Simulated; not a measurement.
# MgB2: optics and the fine band structure, part 2 of 2

Aim: levels on a fine mesh, and what follows from them: optical spectra of independent particles, band edges or the Fermi surface. Runs: cell and atoms relaxed (PAW); reference run (PAW and LAPW).

DFT LDA.

## 3. Reference run, fine mesh, PAW

input.yaml

```yaml
crystal:
  lattice:
    - [3.03717008415, 0.0, 0.0]
    - [-1.51858504208, 2.63026644848, 0.0]
    - [0.0, 0.0, 3.45106422767]
  atoms:
    - { symbol: Mg, position: [0.0, 0.0, 0.0] }
    - { symbol: B, position: [0.333333333333, 0.666666666667, 0.5] }
    - { symbol: B, position: [0.666666666667, 0.333333333333, 0.5] }
kpoints:
  mp_grid: { grid: [12, 12, 10] }
scf:
  occupations: { method: fermi_dirac, width: 0.1 }
hamiltonian:
  xc: lda
  pseudopotentials: { kind: paw }
output:
  forces: true
  stress: true
  eigenvalues: true
  eigenstates:
    nscf_kmesh: { grid: [16, 16, 12] }
    de_dk: true
    e_range: [-14, 14]
  optics:
    e_range: [0, 30]
    de: 0.2
    sigma: 0.2
    bands: { spectra_wanted_up_to: 30 }
    nscf_kmesh: { grid: [16, 16, 12] }
    drude_damping: 0.03
checkpoint:
  write: ck
  write_wavefunctions: false
```

Launch:

```
$ dft run input.yaml --threads 2 --pin off --max-ram 6144MiB --backend cpu --events-out ev --progress --plain --runs-dir out
```

The program printed:

```text
Engine: dft
Pseudopotentials: kind: paw
Pseudopotential: Mg, paw, valence charge 10, recommended cutoff 420 eV (normal), Mg.paw
Pseudopotential: B, paw, valence charge 3, recommended cutoff 420 eV (normal), B.paw
Functional definition: SPW92
  exchange = slater_x
  correlation = pw_c
Crystal: 3 atoms, lattice volume = 27.569 Å³
Basis set: ecut = 420 eV, 539 PW (Γ)
Bands: 12, of which v1, the nominal top of the filled ones, is band 8 counted from 1 (7 counted from 0)
Symmetry: 24 space group operations
Space group: P6/mmm (ITA 191), of the structure as read, at distance tolerance 3.0e-5 Å
k-points: 114 of 1440
Non-local potential: Mg, projectors of the file, l = 0: 3, l = 1: 2, l = 2: 1
Non-local potential: B, projectors of the file, l = 0: 2, l = 1: 2, l = 2: 1
PAW form: soft (Blöchl's): semilocal exchange-correlation on the pseudo side does not see the compensation charge
PAW frozen core: Mg, regenerated for the run's functional, and the local potential with it (the file was generated under x = pbe(κ = 0.804, μ = 0.2195149727645171), c = pbe(β = 0.06672455060314922))
PAW frozen core: B, regenerated for the run's functional, and the local potential with it (the file was generated under x = pbe(κ = 0.804, μ = 0.2195149727645171), c = pbe(β = 0.06672455060314922))
PAW one-centre angular grid: Mg, 110 points (default); XC on 64 Gauss nodes
PAW one-centre angular grid: B, 110 points (default); XC on 64 Gauss nodes
Initial density: superposition of atomic densities (neutral atoms: chi_scale 0, normalization atom), corrected by the library's trained network
Initial wavefunctions: pseudopotential atomic-orbital guess
Functional: x = slater, c = lda
SCF iter   1: F=—  HF=-2201.615096 eV  |F-HF|=—  |Δ(HF+E_count)|=         —  Δρ=6.84e-3  dr2=5.22e-3  ethr=1.77e-3  ⟨swp⟩=5.0  Hψ=7407  notcnv=0
preconditioner: auto → none  [metal: Δε(μ)=0.142 eV  Ē_g=11.447 eV  σ=0.100 eV  W_gap=0.34  n_scr=8 (ndim 8)  ℏωp=20.0 eV  f_vac=0.000  D(μ)=0.71/eV (n_scr^D=2)  sad-step TF]
SCF iter   2: F=—  HF=-2201.611075 eV  |F-HF|=—  |Δ(HF+E_count)|=   4.02e-3  Δρ=3.18e-3  dr2=1.63e-3  ethr=3.26e-5  ⟨swp⟩=2.0  Hψ=2907  notcnv=0
SCF iter   3: F=—  HF=-2201.610428 eV  |F-HF|=—  |Δ(HF+E_count)|=   6.47e-4  Δρ=7.08e-4  dr2=1.32e-4  ethr=1.02e-5  ⟨swp⟩=2.2  Hψ=2255  notcnv=0
SCF iter   4: F=—  HF=-2201.610392 eV  |F-HF|=—  |Δ(HF+E_count)|=   3.70e-5  Δρ=2.29e-4  dr2=1.11e-5  ethr=8.28e-7  ⟨swp⟩=2.0  Hψ=1724  notcnv=0
SCF iter   5: F=—  HF=-2201.610392 eV  |F-HF|=—  |Δ(HF+E_count)|=   3.85e-7  Δρ=6.55e-5  dr2=9.53e-7  ethr=6.94e-8  ⟨swp⟩=1.0  Hψ=1406  notcnv=0
SCF iter   6: F=—  HF=-2201.610392 eV  |F-HF|=—  |Δ(HF+E_count)|=   1.90e-7  Δρ=9.34e-6  dr2=1.86e-8  ethr=5.96e-9  ⟨swp⟩=1.4  Hψ=1470  notcnv=0
SCF iter   7: F=—  HF=-2201.610392 eV  |F-HF|=—  |Δ(HF+E_count)|=  9.13e-10  Δρ=6.58e-7  dr2=5.44e-11  ethr=1.16e-10  ⟨swp⟩=2.1  Hψ=1777  notcnv=0
SCF iter   8: F=-2201.610392 eV  HF=-2201.610392 eV  |F-HF|=0.00e0  |Δ(HF+E_count)|=  4.59e-11  Δρ=2.73e-8  dr2=2.23e-13  ethr=1.00e-12  ⟨swp⟩=5.4  Hψ=5301  notcnv=0
SCF 1 converged in 8 iterations: F = -2201.610392 eV  dr2 = 2.23e-13
NSCF: frozen V_eff on 210 k-points
Optics k sum: 0 of 210 k-points
[...]
NSCF: frozen V_eff on 210 k-points
output.optics: what the bands over the 37 summed would add to eps1, eps2 and the energy-loss function is held between a lower and an upper bound (4 Lanczos steps). eps1, eps2 and their loss function (loss_summed_bands) are given on every row as the summed bands alone make them. Along an axis, on a row where the two bounds hold the loss function to about 1 % of the greater of itself and 0.5 % of |1/eps|, its cell (loss_completed) is given, with the completed eps1 and eps2 that it is formed of (a cell that is left empty reads nan in the table and null in the record). The two bounds hold it so along every axis on all 150 rows up to 30.000 eV. The run works to bound the rows up to 30.000 eV and no higher ones: a peak of the loss function over that energy may be left empty with no warning. To have the run work for it, set output.optics.bands.spectra_wanted_up_to to a higher energy. perfect_screening_sum, loss_f_sum_n_eff and, beside carriers, perfect_screening_limit are those of loss_summed_bands: over the bounded function the two sums would run over rows that are not all bounded, and lack what the bands left out lay past the top of the energy grid. Bounded is said of the bands left out alone, which are those that the basis at basis.ecutwfc holds: it says nothing of that cutoff, of the k-point mesh, of what the sum inside its cells errs by (eps2_relative_error), of the factors of all_electron_strengths, nor of how far the SCF is converged. The bands left out are taken at the k-points, and what their mean over the points' cells stands off that by is in neither bound: the run's estimate of it, which the test of a row counts in, is 0.02 % of |eps| at the most among the values given; where the mean stood off by over 0.5 % the points' spread read 0.1 to 3 times that
SCF converged after 8 iterations
Free energy (F): -2201.610392 eV
Harris-Foulkes:  -2201.610392 eV  (|F-HF|=0.00e0)
Internal energy: -2201.586776 eV  (E = F + TS)
E sigma→0 (E₀):  -2201.598584 eV
Entropy (-TS):   -0.023616 eV (-7.872 meV/atom)
Fermi energy:    9.542919 eV
--- Per-component energies (eV) ---
  E_band       = -285.989728
  E_kinetic    = 177.114371
  E_local      = -1498.840810  (includes V_loc(G=0)·N_el)
  E_nonlocal   = 120.153198
  E_hartree    = 532.553545
  E_xc         = -94.651971
  E_vxc        = -116.032720  (∫ρ·V_xc dr)
  E_paw        = -415.740743  (= ΣΔE_a)
  E_vpaw       = -33.490849  (= ΣTr[D̂ρ^β])
  E_aug_tail   = -0.000002  (compensation charges beyond the density's cutoff)
  E_ewald      = -1022.416512
  E_core_change = 0.242148  (= ΣΔE_core)
  E_smearing   = -0.023616  (= −TS)
  E_closure    = 0.000000  (closes the sum)
  Σ components = -2201.610392   (vs F -2201.610392, Δ=0.00e0)
--- Forces (eV/Å), atoms counted from 1 ---
  atom   1  Mg    -0.00000000     0.00000000     0.00000000
  atom   2  B     -0.00000000    -0.00000000     0.00000000
  atom   3  B      0.00000000     0.00000000    -0.00000000
  max |Σ_I F_I| component: 1.85e-17 eV/Å
--- Stress (GPa, compression-positive) ---
       -0.001043      -0.000000       0.000000
       -0.000000      -0.001043       0.000000
        0.000000       0.000000      -0.001575
  P = ⅓ Tr σ = -0.0012 GPa (-0.012 kbar)
--- Band table (eV; the first three rows and the last of 114) ---
  k-point 0: bands = ["-64.7737", "-32.1938", "-32.1938", "-32.1880", "-3.0223", "6.6034", "9.9328", "9.9328", "11.4398", "16.0118", "16.0118", "18.2638"]
  k-point 1: bands = ["-64.7736", "-32.1937", "-32.1937", "-32.1890", "-2.9297", "5.9223", "9.9686", "9.9686", "12.3268", "16.0401", "16.0401", "18.1963"]
  k-point 2: bands = ["-64.7735", "-32.1935", "-32.1935", "-32.1915", "-2.6620", "4.6123", "10.0652", "10.0652", "14.2496", "16.1168", "16.1168", "18.0403"]
  k-point 113: bands = ["-64.7682", "-32.2266", "-32.2266", "-32.1888", "3.2542", "3.2542", "4.2179", "7.4876", "7.4876", "13.2750", "21.4797", "21.9442"]
--- Fermi surface from the table of eigenstates, both spin states counted (twice the sheets' area in a run without spin) ---
  How far the three rows differ hints at the mesh's error and does not bound it.
  reading                E - E_F (eV)   area (Å⁻²)  resistivity times mean free path along x, y, z (Ω·m²), under one mean free path over the surface
  by tetrahedra               -0.0144       34.169  8.4341e-16  8.4341e-16  1.0187e-15
  by the states' slopes        0.0186       34.626  8.3174e-16  8.3174e-16  1.0068e-15
  on every second point       -0.0701       31.418  9.0710e-16  9.0710e-16  1.1386e-15
```

It took 55 s on 2 threads of Intel Xeon Platinum 8488C (Sapphire Rapids), shared host; peak memory 1 GiB.

Dielectric function (mesh 16×16×12, lines of 0.2 eV; smoothed further over energy, so single values depart from the program's file; independent particles, no excitons); n, R and the loss function are for light polarised along x:

```tsv
E (eV)	Re εxx	Im εxx	Re εzz	Im εzz	n	R	loss
1.0	-45.60	4.43	-42.19	1.46	0.33	0.972	0.002
2.2	-0.78	9.01	-2.74	0.16	2.03	0.424	0.110
3.4	-1.92	3.04	5.22	0.24	0.91	0.430	0.235
4.6	3.15	1.61	21.03	8.97	1.83	0.108	0.129
5.8	3.76	4.16	-1.78	12.26	2.17	0.208	0.132
7.0	6.14	12.36	-3.61	5.80	3.16	0.402	0.065
8.2	-4.84	9.28	-1.41	2.96	1.68	0.547	0.085
9.4	-3.83	3.90	-1.75	4.04	0.90	0.563	0.130
10.6	-2.45	2.67	-1.94	2.50	0.77	0.502	0.203
11.8	-2.02	1.91	-1.59	2.18	0.62	0.507	0.248
13.0	-1.48	1.25	-0.82	1.44	0.48	0.509	0.333
14.2	-1.06	0.96	-0.90	1.33	0.43	0.479	0.468
15.4	-0.78	0.68	-0.83	0.63	0.36	0.480	0.639
16.6	-0.48	0.54	-0.40	0.39	0.35	0.427	1.032
17.8	-0.30	0.46	-0.13	0.35	0.35	0.376	1.525
19.0	-0.14	0.31	0.04	0.32	0.32	0.358	2.629
20.2	0.01	0.25	0.18	0.28	0.36	0.267	4.049
21.4	0.16	0.20	0.25	0.30	0.45	0.160	3.081
22.6	0.24	0.19	0.36	0.27	0.52	0.110	1.984
23.8	0.32	0.17	0.42	0.19	0.58	0.077	1.313
25.0	0.39	0.14	0.49	0.22	0.64	0.054	0.807
26.2	0.45	0.13	0.45	0.24	0.68	0.041	0.609
27.4	0.49	0.11	0.51	0.12	0.71	0.032	0.430
28.6	0.52	0.08	0.59	0.11	0.73	0.026	0.269
29.8	0.60	0.05	0.65	0.12	0.77	0.017	0.138
```

Sheets of the Fermi surface:

```tsv
spin	band	filled share of the zone	states (1/eV/cell)	mean speed (10⁶ m/s)	area (1/Å²)
both	7	0.973	0.096	0.82	2.33
both	8	0.892	0.369	0.72	7.87
both	9	0.135	0.217	1.15	7.37
```

## 4. Reference run, fine mesh, LAPW

input.yaml: that of step 3 with these lines changed.

```diff
@@ -15,3 +15,3 @@
   xc: lda
-  pseudopotentials: { kind: paw }
+  pseudopotentials: { kind: all_electron, lapw: { basis_error: 0.001 } }
 output:
```

Launch:

```
$ dft run input.yaml --threads 2 --pin off --max-ram 6144MiB --backend cpu --events-out ev --progress --plain --runs-dir out
```

The program printed:

```text
LAPW: plane waves up to 9.025 Å⁻¹, error target 1.0e-3 eV per atom; small_component_spin mean_spin; B in spheres of 0.877 Å, 5 of its electrons in bands, Dirac shells []; Mg in spheres of 1.075 Å, 10 of its electrons in bands, Dirac shells [] (how accurate: hamiltonian.pseudopotentials.lapw.basis_error, Limitations)
[... 1 set-up line as earlier in the session ...]
Pseudopotentials: kind: all_electron
Pseudopotential: Mg, LAPW, valence charge 10, lapw/all_electron/scalar/gaussian/Mg, Koelling and Harmon's equation, gaussian nucleus
Pseudopotential: B, LAPW, valence charge 5, lapw/all_electron/scalar/gaussian/B, Koelling and Harmon's equation, gaussian nucleus
[... 3 set-up lines as earlier in the session ...]
Crystal: 3 atoms, lattice volume = 27.569 Å³
Basis set: ecut = 310.33362172460676 eV, 351 PW (Γ), exchange–correlation at level 2
Bands: 14, of which v1, the nominal top of the filled ones, is band 10 counted from 1 (9 counted from 0)
[... 2 set-up lines as earlier in the session ...]
k-points: 114 of 1440
Non-local potential: Mg, projectors of the file, none
Non-local potential: B, projectors of the file, none
Initial density: superposition of atomic densities (chi_scale 0.1, normalization cell, long waves kept (reshape's long-wave potential 0.00 eV rms))
Initial wavefunctions: plane waves of lowest kinetic energy (no species holds an atomic orbital)
[... 1 set-up line as earlier in the session ...]
iter 1 solved again at ethr=2.23e-2 eV; its pass at ethr=1.00e-1 eV (dr2=4.46e0 eV) is discarded
SCF iter   1: F=—  HF=-6771.784095 eV  |F-HF|=—  |Δ(HF+E_count)|=         —  Δρ=9.33e-2  dr2=4.47e0  ethr=2.23e-2  ⟨swp⟩=2.0  Hψ=11547  notcnv=0
preconditioner: auto → none  [metal: Δε(μ)=0.192 eV  Ē_g=12.152 eV  σ=0.100 eV  W_gap=0.41  n_scr=8 (ndim 8)  ℏωp=20.0 eV  f_vac=0.000  D(μ)=0.33/eV (n_scr^D=0)  sad-step TF]
SCF iter   2: F=—  HF=-6770.607688 eV  |F-HF|=—  |Δ(HF+E_count)|=    1.18e0  Δρ=5.82e-2  dr2=1.92e0  ethr=2.23e-2  ⟨swp⟩=2.0  Hψ=4336  notcnv=0
iter 3 solved again at ethr=9.05e-4 eV; its pass at ethr=9.58e-3 eV (dr2=1.81e-1 eV) is discarded
SCF iter   3: F=—  HF=-6769.943112 eV  |F-HF|=—  |Δ(HF+E_count)|=   6.65e-1  Δρ=1.99e-2  dr2=1.81e-1  ethr=9.05e-4  ⟨swp⟩=2.0  Hψ=8450  notcnv=0  defer=1
SCF iter   4: F=—  HF=-6769.872995 eV  |F-HF|=—  |Δ(HF+E_count)|=   7.01e-2  Δρ=2.25e-3  dr2=1.06e-3  ethr=9.05e-4  ⟨swp⟩=3.0  Hψ=4655  notcnv=0
SCF iter   5: F=—  HF=-6769.872329 eV  |F-HF|=—  |Δ(HF+E_count)|=   6.66e-4  Δρ=8.07e-4  dr2=3.14e-4  ethr=5.32e-6  ⟨swp⟩=3.0  Hψ=4352  notcnv=0
SCF iter   6: F=—  HF=-6769.872231 eV  |F-HF|=—  |Δ(HF+E_count)|=   9.85e-5  Δρ=1.83e-4  dr2=1.51e-5  ethr=1.57e-6  ⟨swp⟩=2.7  Hψ=4011  notcnv=0
SCF iter   7: F=—  HF=-6769.872224 eV  |F-HF|=—  |Δ(HF+E_count)|=   6.99e-6  Δρ=2.45e-5  dr2=3.14e-7  ethr=7.55e-8  ⟨swp⟩=3.0  Hψ=4296  notcnv=0
SCF iter   8: F=—  HF=-6769.872223 eV  |F-HF|=—  |Δ(HF+E_count)|=   1.28e-7  Δρ=2.58e-6  dr2=3.04e-9  ethr=1.57e-9  ⟨swp⟩=3.0  Hψ=4176  notcnv=0
SCF iter   9: F=—  HF=-6769.872223 eV  |F-HF|=—  |Δ(HF+E_count)|=  6.84e-10  Δρ=1.60e-7  dr2=1.22e-11  ethr=1.52e-11  ⟨swp⟩=3.0  Hψ=4277  notcnv=0
SCF iter  10: F=-6769.872223 eV  HF=-6769.872223 eV  |F-HF|=0.00e0  |Δ(HF+E_count)|=  3.37e-11  Δρ=8.16e-9  dr2=3.00e-14  ethr=1.25e-12 (applied; sched 1.00e-12)  ⟨swp⟩=2.0  Hψ=3901  notcnv=0
SCF 1 converged in 10 iterations: F = -6769.872223 eV  dr2 = 3.00e-14
NSCF: frozen V_eff on 210 k-points
the basis was enlarged: its passes take 4.5 MiB over the memory plan, 2 of 2 planned eigensolver slots
NSCF: frozen V_eff on 210 k-points
SCF converged after 10 iterations
Free energy (F): -6769.872223 eV
Harris-Foulkes:  -6769.872223 eV  (|F-HF|=0.00e0)
Internal energy: -6769.848603 eV  (E = F + TS)
E sigma→0 (E₀):  -6769.860413 eV
Entropy (-TS):   -0.023620 eV (-7.873 meV/atom)
Fermi energy:    9.495283 eV
--- Per-component energies (eV) ---
  E_band       = -927.773311
  E_kinetic    = 6760.410563
  E_xc         = -635.451011
  E_electrostatic = -12894.808155  (all electrons and nuclei)
  E_smearing   = -0.023620  (= −TS)
  E_closure    = 0.000000  (closes the sum)
  E_atoms      = -6752.706543  (free atoms, spherical and without spin; not in F)
  Σ components = -6769.872223   (vs F -6769.872223, Δ=0.00e0)
  Basis errors (estimates in eV, not in F): energy 5.4e-4 per atom: plane waves 5.1e-4 (3.0e-4 summed), levels above the bands 2.0e-42, relativity 4.0e-9, radial functions 2.4e-5, core shells 3.8e-12; eigenvalues (radial functions only) 1.4e-5; not estimated: angular momenta, meshes, grids; target (lapw.basis_error) 1.0e-3; muffin-tin radii B 0.877 Å, Mg 1.075 Å
--- Forces (eV/Å), atoms counted from 1 ---
  atom   1  Mg     0.00000000     0.00000000     0.00000000
  atom   2  B     -0.00000000    -0.00000000    -0.00000000
  atom   3  B      0.00000000     0.00000000     0.00000000
  max |Σ_I F_I| component: 3.70e-17 eV/Å
--- Stress (GPa, compression-positive) ---
       -0.019700      -0.000000       0.000000
       -0.000000      -0.019700       0.000000
        0.000000       0.000000       0.040108
  P = ⅓ Tr σ = 0.0002 GPa (0.002 kbar)
--- Band table (eV; the first three rows and the last of 114) ---
  k-point 0: bands = ["-160.2881", "-160.2706", "-64.8149", "-32.2271", "-32.2271", "-32.2237", "-3.0667", "6.5565", "9.8841", "9.8841", "11.3947", "15.9653", "15.9653", "18.2205"]
  k-point 1: bands = ["-160.2881", "-160.2706", "-64.8148", "-32.2270", "-32.2270", "-32.2247", "-2.9743", "5.8751", "9.9199", "9.9199", "12.2821", "15.9935", "15.9935", "18.1527"]
  k-point 2: bands = ["-160.2881", "-160.2706", "-64.8147", "-32.2272", "-32.2269", "-32.2269", "-2.7070", "4.5648", "10.0165", "10.0165", "14.2061", "16.0701", "16.0701", "17.9958"]
  k-point 113: bands = ["-160.2793", "-160.2793", "-64.8094", "-32.2600", "-32.2600", "-32.2246", "3.2069", "3.2069", "4.1699", "7.4404", "7.4404", "13.2330", "21.4353", "21.8995"]
--- Fermi surface from the table of eigenstates, both spin states counted (twice the sheets' area in a run without spin) ---
  How far the three rows differ hints at the mesh's error and does not bound it.
  reading                E - E_F (eV)   area (Å⁻²)  resistivity times mean free path along x, y, z (Ω·m²), under one mean free path over the surface
  by tetrahedra               -0.0144       34.159  8.4370e-16  8.4370e-16  1.0188e-15
  by the states' slopes        0.0185       34.615  8.3205e-16  8.3205e-16  1.0069e-15
  on every second point       -0.0702       31.408  9.0748e-16  9.0748e-16  1.1387e-15
```

It took 32 s on 2 threads of Intel Xeon Platinum 8488C (Sapphire Rapids), shared host; peak memory 0.51 GiB.

Dielectric function (mesh 16×16×12, lines of 0.2 eV; the Drude term is formed anew from the plasma energy of the Fermi-surface sheets, so it departs from the program's file; smoothed further over energy, so single values depart from the program's file; independent particles, no excitons); n, R and the loss function are for light polarised along x:

```tsv
E (eV)	Re εxx	Im εxx	Re εzz	Im εzz	n	R	loss
1.0	-48.02	7.33	-43.34	1.50	0.53	0.958	0.003
2.2	-3.41	8.72	-2.97	0.17	1.72	0.501	0.099
3.4	-2.13	3.63	5.36	0.25	1.02	0.437	0.205
4.6	3.28	1.82	12.06	12.23	1.88	0.118	0.129
5.8	4.53	4.29	1.59	17.03	2.32	0.219	0.110
7.0	6.17	11.03	-4.27	3.55	3.07	0.380	0.069
8.2	-4.46	9.43	-0.24	4.78	1.73	0.536	0.087
9.4	-3.55	4.72	-1.84	3.45	1.09	0.522	0.135
10.6	-2.67	2.31	-1.19	2.67	0.66	0.551	0.185
11.8	-1.90	2.19	-1.89	2.13	0.71	0.468	0.261
13.0	-1.60	1.08	-0.86	1.34	0.41	0.566	0.289
14.2	-0.89	1.02	-1.09	1.42	0.48	0.418	0.557
15.4	-0.89	0.63	-0.87	0.66	0.32	0.537	0.526
16.6	-0.40	0.55	-0.40	0.44	0.37	0.385	1.183
17.8	-0.42	0.42	-0.12	0.32	0.30	0.459	1.191
19.0	-0.15	0.34	-0.04	0.29	0.33	0.345	2.444
20.2	0.00	0.24	0.18	0.35	0.34	0.287	4.194
21.4	0.12	0.20	0.25	0.26	0.42	0.190	3.683
22.6	0.22	0.20	0.32	0.26	0.51	0.121	2.265
23.8	0.32	0.17	0.40	0.20	0.58	0.078	1.326
25.0	0.36	0.13	0.47	0.23	0.61	0.062	0.871
26.2	0.43	0.14	0.44	0.22	0.66	0.045	0.693
27.4	0.47	0.10	0.48	0.12	0.69	0.036	0.451
28.6	0.50	0.08	0.57	0.11	0.71	0.030	0.293
29.8	0.57	0.05	0.63	0.10	0.76	0.020	0.155
```

Sheets of the Fermi surface:

```tsv
spin	band	filled share of the zone	states (1/eV/cell)	mean speed (10⁶ m/s)	area (1/Å²)
both	9	0.973	0.096	0.82	2.33
both	10	0.892	0.369	0.72	7.87
both	11	0.135	0.217	1.15	7.37
```

## 5. All runs together

| run | mesh | states at the Fermi level (1/eV/atom) | plasma energy x, y, z (eV) | mean speed (10⁶ m/s) |
| --- | --- | --- | --- | --- |
| reference run, PAW | 16×16×12 | 0.23 | 7.42, 7.42, 7.07 | 0.87 |
| reference run, LAPW | 16×16×12 | 0.23 | 7.42, 7.42, 7.07 | 0.87 |

## 6. Summary of results

What follows sums up all 2 parts.

| quantity | value |
| --- | --- |
| states at the Fermi level (PAW) | 0.23 per eV and atom |
| bare Sommerfeld coefficient | 0.54 mJ/(K² mol of atoms) |
| plasma energy (x, y, z) | 7.4, 7.4, 7.1 eV |
| strongest local maximum of Im εxx | 7.6 eV |
| peak of the loss function along x | 20.5 eV |

What this shows: It is a metal with 3 bands crossing the Fermi level, 0.23 states per eV and atom there and a mean speed of 0.87 × 10⁶ m/s. These are bare band values on this mesh, without coupling to phonons. The spectra hold no excitons and no local fields. Cautions: frozen-core PAW files fitted under PBE, their cores solved anew for the functional of the run; these sums move with the mesh, by several per cent and more for small sheets.
